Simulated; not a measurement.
Runs of the program on Co. Symmetry: P6_3/mmc, No. 194, hexagonal system. The conventional cell has a = 2.471 Å, b = 2.471 Å, c = 8.088 Å, α = 90.00°, β = 90.00°, γ = 120.00°. Co (site symmetry -6m2) has 12 Co at 2.47 Å as nearest neighbours. Co (site symmetry -3m) has 12 Co at 2.47 Å as nearest neighbours.

```tsv
task	level	cell	cutoff (eV)	basis error allowed	gap on the mesh (eV)	pressure (GPa)	moment (μB)	V0 of scaled cells (Å³/atom)	B0 (GPa)
single point	PBEsol	as given	314	0.001 eV/atom	none	(b)	6.59	-	-
single point	PBEsol	atoms moved at random, drawn with an rms of 0.05 Å	338	0.001 eV/atom	none	-5.3	6.59	-	-
equation of state	PBEsol	as given	-	0.001 eV/atom	-	-	-	10.41	231
equation of state	r2SCAN	as given	-	0.002 eV/atom	-	-	-	(a)	228
```

Alike in all rows: potentials or basis all-electron LAPW, scalar-relativistic; spin collinear, ferromagnetic start; k mesh 12 × 12 × 4; smearing fermi-dirac 0.05 eV.

Question: Fill in the values left out.

Answer: (a) 10.69; (b) -5.8.

Caveats: the cell was scaled at fixed shape and fractional positions, which overstates the stiffness of a crystal with free parameters, most of all of layers and chains (some runs).

A gap of «none» marks a metal or a gap under the smearing width.

Wall time of the runs with 4 atoms in the input: PBEsol single point (2 runs), 31 s to 5 min each on 4 threads of Arm Neoverse V2; PBEsol equation of state, 3.5 min on 4 threads of Arm Neoverse V2; r2SCAN equation of state, 6.2 min on 4 threads of Arm Neoverse V1. The times give a sense of scale, and aren't a controlled comparison. The hosts were shared, and the program was a development build.
